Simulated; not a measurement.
# BaAs2Rh2 (I4/mmm): reference runs

Reference runs on BaAs2Rh2: the cell as given and a disturbed copy.

All numbers are computed with an electronic-structure code; they aren't measurements. Logs are shortened: lines on timing, memory, paths and dates and some standing lists are left out, and cuts for length are marked.

### 1 Starting point

Symmetry: I4/mmm, No. 139, tetragonal system. The conventional cell has a = 4.061 Å, b = 4.061 Å, c = 13.060 Å, α = 90.00°, β = 90.00°, γ = 90.00°. Ba (site symmetry 4/mmm) is surrounded by 8 As at 3.44 Å and 8 Rh at 3.85 Å. Around Rh (site symmetry -4m2) lie 4 As at 2.45 Å. Around As (site symmetry 4mm) lie 4 Rh at 2.45 Å.

The cell is a database's computed one.

### 2 Single point, PBEsol

Input file input.yaml:

```yaml
crystal:
  lattice:
    - [-2.0306114045, 2.0306114045, 6.530150366]
    - [2.0306114045, -2.0306114045, 6.530150366]
    - [2.0306114045, 2.0306114045, -6.530150366]
  atoms:
    - { symbol: Ba, position: [0.0, 0.0, 0.0] }
    - { symbol: Rh, position: [0.25, 0.75, 0.5] }
    - { symbol: Rh, position: [0.75, 0.25, 0.5] }
    - { symbol: As, position: [0.64524083, 0.64524083, 0.0] }
    - { symbol: As, position: [0.35475917, 0.35475917, 0.0] }
hamiltonian:
  xc: pbesol
  pseudopotentials: { kind: paw }
kpoints:
  mp_grid: { grid: [9, 9, 9] }
scf:
  occupations: { method: fermi_dirac, width: 0.05 }
output:
  forces: true
  stress: true
  eigenvalues: true
  write_density: true
  write_potential: true
  elf: true
  volumetric_format: npy
```

Potentials or basis: built-in PAW.

The run is started by

```
$ dft run input.yaml --threads 2 --pin off --max-ram 5632MiB --backend cpu --events-out ev --progress --plain --runs-dir out
```

Output:

```text
Warning: RAYON_NUM_THREADS=2 ignored (pool sized by the plan → 2); use --threads N
basis.fft_grid_basis auto: the FFT boxes are laid along the combinations [[1, -1, 0], [0, 1, 0], [1, 0, 1]] of the cell's own vectors, 5.743, 7.134 and 4.061 Å long. The dense box has 40×48×30 points. Along the cell's own vectors, as sized, it would have 48×48×48, 1.92 times as many. Of the 16 symmetry operations that the crystal satisfies within crystal.symmetry.tolerance (time reversal apart; of a slab, those that keep its plane) the dense box along the cell's own vectors carries 16, and the one as laid loses 14 of those. basis.fft_grid_basis: typed keeps the cell's own vectors: state it where this run's energies or levels are differenced outside the engine with another run's, or held beside a run that keeps those vectors. Those combinations have planes normal to reciprocal vector 3, as the cell's own vectors have. Each planar average written beside output.write_density, output.write_potential has a row for each plane of the box: 30. The volumetric files lie along those combinations, not along the cell's own vectors: a cube or XSF file states them, and fields.json those of NumPy files.
Engine: dft, aarch64-unknown-linux-gnu
Pseudopotentials: kind: paw
Pseudopotential: Ba, paw, valence charge 10, recommended cutoff 420 eV (normal), Ba.paw
Pseudopotential: Rh, paw, valence charge 17, recommended cutoff 420 eV (normal), Rh.paw
Pseudopotential: As, paw, valence charge 15, recommended cutoff 420 eV (normal), As.paw
Functional definition: PBEsol
  exchange = pbesol_x
  correlation = pbesol_c
Crystal: 5 atoms, lattice volume = 107.705 Å³
Basis set: ecut = 420 eV, 2121 PW (Γ), FFT grids on a1−a2, a2, a1+a3, exchange–correlation on 80×96×60 points (8 copies of the dense FFT grid, shifted against one another)
Bands: 45, of which v1, the nominal top of the filled ones, is band 37 counted from 1 (36 counted from 0)
Symmetry: 16 space group operations
Space group: I4/mmm (ITA 139), of the structure as read, at distance tolerance 4.8e-5 Å
k-points: 75 of 729
Non-local potential: Ba, projectors of the file, l = 0: 3, l = 1: 2, l = 2: 2, l = 3: 2
Non-local potential: Rh, projectors of the file, l = 0: 3, l = 1: 2, l = 2: 2, l = 3: 1
Non-local potential: As, projectors of the file, l = 0: 2, l = 1: 2, l = 2: 3, l = 3: 1
PAW form: soft (Blöchl's): semilocal exchange-correlation on the pseudo side does not see the compensation charge
PAW frozen core: Ba, regenerated for the run's functional, and the local potential with it (the file was generated under x = pbe(κ = 0.804, μ = 0.2195149727645171), c = pbe(β = 0.06672455060314922))
PAW frozen core: Rh, regenerated for the run's functional, and the local potential with it (the file was generated under x = pbe(κ = 0.804, μ = 0.2195149727645171), c = pbe(β = 0.06672455060314922))
PAW frozen core: As, regenerated for the run's functional, and the local potential with it (the file was generated under x = pbe(κ = 0.804, μ = 0.2195149727645171), c = pbe(β = 0.06672455060314922))
PAW one-centre angular grid: Ba, 194 points (default); XC on 64 Gauss nodes
PAW one-centre angular grid: Rh, 590 points (default); XC on 64 Gauss nodes
PAW one-centre angular grid: As, 590 points (default); XC on 64 Gauss nodes
Initial density: superposition of atomic densities (neutral atoms: chi_scale 0, normalization atom), corrected by the library's trained network
Initial wavefunctions: pseudopotential atomic-orbital guess
Functional: x = pbesol(κ = 0.804, μ = 0.12345679012345678), c = pbesol(β = 0.046)
SCF iter   1: F=—  HF=-28170.352393 eV  |F-HF|=—  |Δ(HF+E_count)|=         —  Δρ=7.89e-3  dr2=9.23e-2  ethr=1.77e-3  ⟨swp⟩=8.3  Hψ=14250  notcnv=0  defer=27
preconditioner: auto → Kerker (q_TF=auto, 2.563 Å⁻¹)  [metal: Δε(μ)=0.044 eV  Ē_g=8.539 eV  σ=0.050 eV  W_gap=0.21  n_scr=32 (ndim 8)  ℏωp=21.5 eV  f_vac=0.000  D(μ)=3.03/eV (n_scr^D=24)]
SCF iter   2: F=—  HF=-28170.340452 eV  |F-HF|=—  |Δ(HF+E_count)|=   1.19e-2  Δρ=3.34e-3  dr2=2.18e-2  ethr=1.25e-4  ⟨swp⟩=2.0  Hψ=6920  notcnv=0  defer=68
SCF iter   3: F=—  HF=-28170.337628 eV  |F-HF|=—  |Δ(HF+E_count)|=   2.82e-3  Δρ=7.37e-4  dr2=3.88e-4  ethr=2.95e-5  ⟨swp⟩=2.0  Hψ=4590  notcnv=0  defer=69
SCF iter   4: F=—  HF=-28170.337621 eV  |F-HF|=—  |Δ(HF+E_count)|=   7.28e-6  Δρ=2.35e-4  dr2=1.39e-4  ethr=5.24e-7  ⟨swp⟩=2.0  Hψ=5742  notcnv=0  defer=69
SCF iter   5: F=—  HF=-28170.337598 eV  |F-HF|=—  |Δ(HF+E_count)|=   2.27e-5  Δρ=1.02e-4  dr2=2.69e-5  ethr=1.88e-7  ⟨swp⟩=2.0  Hψ=4265  notcnv=0  defer=69
SCF iter   6: F=—  HF=-28170.337593 eV  |F-HF|=—  |Δ(HF+E_count)|=   4.84e-6  Δρ=3.86e-5  dr2=1.36e-6  ethr=3.63e-8  ⟨swp⟩=2.8  Hψ=5390  notcnv=0  defer=69
SCF iter   7: F=-28170.337593 eV  HF=-28170.337593 eV  |F-HF|=9.62e-9  |Δ(HF+E_count)|=   7.11e-8  Δρ=7.87e-6  dr2=9.15e-8  ethr=1.35e-10  ⟨swp⟩=13.1  Hψ=28398  notcnv=0
SCF 1 converged in 7 iterations: F = -28170.337593 eV  dr2 = 9.15e-8
SCF converged after 7 iterations
Free energy (F): -28170.337593 eV
Harris-Foulkes:  -28170.337593 eV  (|F-HF|=9.62e-9)
Internal energy: -28170.310148 eV  (E = F + TS)
E sigma→0 (E₀):  -28170.323871 eV
Entropy (-TS):   -0.027445 eV (-5.489 meV/atom)
Fermi energy:    13.683400 eV
--- Per-component energies (eV) ---
  E_band       = -852.718740
  E_kinetic    = 1526.893535
  E_local      = -10349.930499  (includes V_loc(G=0)·N_el)
  E_nonlocal   = -560.704044
  E_hartree    = 4754.029789
  E_xc         = -766.826807
  E_vxc        = -851.993552  (∫ρ·V_xc dr)
  E_paw        = -15778.441357  (= ΣΔE_a)
  E_vpaw       = -125.039393  (= ΣTr[D̂ρ^β])
  E_aug_tail   = 0.001627  (compensation charges beyond the density's cutoff)
  E_ewald      = -6997.969081
  E_core_change = 2.636690  (= ΣΔE_core)
  E_smearing   = -0.027445  (= −TS)
  E_closure    = -0.000000  (closes the sum)
  Σ components = -28170.337593   (vs F -28170.337593, Δ=0.00e0)
--- Forces (eV/Å), atoms counted from 1 ---
  atom   1  Ba    -0.00000000     0.00000000     0.00000000
  atom   2  Rh     0.00000000     0.00000000     0.00000000
  atom   3  Rh     0.00000000     0.00000000     0.00000000
  atom   4  As     0.00000000     0.00000000    -0.03303801
  atom   5  As     0.00000000     0.00000000     0.03303801
  max |Σ_I F_I| component: 6.94e-18 eV/Å
--- Stress (GPa, compression-positive) ---
       -3.272713       0.000000       0.000000
        0.000000      -3.272713       0.000000
       -0.000000       0.000000      -2.985659
  P = ⅓ Tr σ = -3.1770 GPa (-31.770 kbar)
--- Band table (eV; the first three rows and the last of 75) ---
  k-point 0: bands = ["-65.1051", "-65.0716", "-33.1849", "-33.1849", "-32.9964", "-32.9964", "-32.9713", "-32.9281", "-22.3337", "-22.3293", "-22.3242", "-22.3235", "-22.3235", "-22.3232", "-22.3214", "-22.3214", "-22.3081", "-22.3064", "-14.4801", "0.0133", "0.5031", "0.5031", "1.1221", "2.5163", "7.6704", "8.6342", "8.6370", "8.6370", "8.9897", "10.3186", "10.3186", "11.5010", "11.5137", "12.3987", "12.8134", "12.8134", "13.5390", "13.8834", "15.5378", "15.6215", "15.9037", "15.9037", "17.3314", "18.3901", "18.4393"]
  k-point 1: bands = ["-65.1031", "-65.0735", "-33.1878", "-33.1609", "-33.0216", "-32.9942", "-32.9687", "-32.9304", "-22.3334", "-22.3294", "-22.3242", "-22.3238", "-22.3235", "-22.3233", "-22.3219", "-22.3216", "-22.3080", "-22.3063", "-14.4684", "0.0765", "0.2769", "0.4332", "1.4244", "2.4717", "7.9169", "8.4027", "8.7281", "8.7803", "9.2050", "9.9676", "10.3524", "11.4467", "11.5685", "12.1782", "12.3094", "12.5086", "13.7348", "13.9189", "14.7696", "15.7101", "16.1501", "16.2946", "17.5922", "17.8593", "18.5419"]
  k-point 2: bands = ["-65.0981", "-65.0784", "-33.1952", "-33.1000", "-33.0852", "-32.9887", "-32.9619", "-32.9365", "-22.3325", "-22.3298", "-22.3249", "-22.3239", "-22.3237", "-22.3236", "-22.3231", "-22.3222", "-22.3077", "-22.3062", "-14.4390", "0.0204", "0.2269", "0.2626", "1.8736", "2.3870", "7.8734", "8.6642", "9.0772", "9.1090", "9.1687", "9.6847", "10.2693", "11.1269", "11.4164", "11.7299", "11.8046", "11.9305", "13.8415", "13.8681", "14.2421", "15.3242", "16.5772", "16.7845", "17.2722", "17.9800", "18.2257"]
  k-point 74: bands = ["-65.1041", "-65.0726", "-33.1796", "-33.1792", "-33.0025", "-33.0021", "-32.9700", "-32.9293", "-22.3335", "-22.3294", "-22.3241", "-22.3234", "-22.3233", "-22.3231", "-22.3220", "-22.3217", "-22.3075", "-22.3069", "-14.4737", "-0.1677", "0.3669", "0.5151", "1.9205", "2.0558", "7.8831", "8.3424", "8.5450", "8.7323", "9.1044", "10.1890", "10.2704", "11.3279", "12.2827", "12.3616", "12.7532", "12.8544", "13.0951", "13.8312", "14.7048", "15.3810", "15.7312", "17.3542", "17.5374", "17.7810", "17.8718"]
```

Run time: 15 s. Hardware: 2 threads of Arm Neoverse V2, shared host; peak memory 0.58 GiB.

Results:

| Property | Result |
| --- | --- |
| Free energy | -28170.3376 eV |
| Pressure | -3.2 GPa |
| Largest force | 0.033 eV/Å |
| Band gap on the k mesh | none (metal or under the smearing width) |

Forces on the atoms (eV/Å):
```
Ba   0.000  0.000  0.000
Rh   0.000  0.000  0.000
Rh   0.000  0.000  0.000
As   0.000  0.000 -0.033
As   0.000  0.000  0.033
```

Stress tensor (GPa, compression positive):
```
-3.27  0.00  0.00
 0.00 -3.27  0.00
 0.00  0.00 -2.99
```

Caveat: the PAW data sets come from PBE, with cores solved anew for the run's functional, which leaves a small shift of forces and pressure.

### 3 Single point, PBEsol (atoms moved at random, drawn with an rms of 0.05 Å)

Input file input.yaml:

```yaml
crystal:
  lattice:
    - [-2.0306114045, 2.0306114045, 6.530150366]
    - [2.0306114045, -2.0306114045, 6.530150366]
    - [2.0306114045, 2.0306114045, -6.530150366]
  atoms:
    - { symbol: Ba, position: [0.003667, 0.002019, -0.000976] }
    - { symbol: Rh, position: [0.255662, 0.756528, 0.509229] }
    - { symbol: Rh, position: [0.738701, 0.236952, 0.481287] }
    - { symbol: As, position: [0.636615, 0.645933, -0.005783] }
    - { symbol: As, position: [0.346017, 0.361325, -0.000109] }
hamiltonian:
  xc: pbesol
  pseudopotentials: { kind: paw }
kpoints:
  mp_grid: { grid: [9, 9, 9] }
scf:
  occupations: { method: fermi_dirac, width: 0.05 }
output:
  forces: true
  stress: true
  eigenvalues: true
  write_density: true
  write_potential: true
  elf: true
  volumetric_format: npy
```

Potentials or basis: built-in PAW.

The run is started by

```
$ dft run input.yaml --threads 2 --pin off --max-ram 5632MiB --backend cpu --events-out ev --progress --plain --runs-dir out
```

It took 2.2 min on 2 threads of Arm Neoverse V2, shared host; peak memory 1.3 GiB.

Results (log left out):

```yaml
Free_energy: -28170.2897 eV
Pressure: -2.9 GPa
Largest_force: 0.822 eV/Å
Band_gap_on_the_k_mesh: none (metal or under the smearing width)
```

Forces in eV/Å, atoms in the order of the input:
```
Ba   0.049 -0.065 -0.146
Rh  -0.247 -0.584 -0.228
Rh   0.719  0.298  0.263
As  -0.369  0.309  0.000
As  -0.153  0.042  0.111
```

Stress tensor (GPa, compression positive):
```
-2.48  0.14  0.41
 0.14 -3.45 -0.51
 0.41 -0.51 -2.85
```

Levels at points of the mesh, in eV from the Fermi level:
| k point | band 35 | band 36 | band 37 | band 38 | band 39 | band 40 |
| --- | --- | --- | --- | --- | --- | --- |
| (0.00, 0.00, 0.00) | -0.90 | -0.81 | -0.15 | 0.20 | 1.86 | 1.94 |

Caveat: the PAW data sets come from PBE, with cores solved anew for the run's functional, which leaves a small shift of forces and pressure. The run has no spin-orbit coupling, so splittings on Ba are missing.
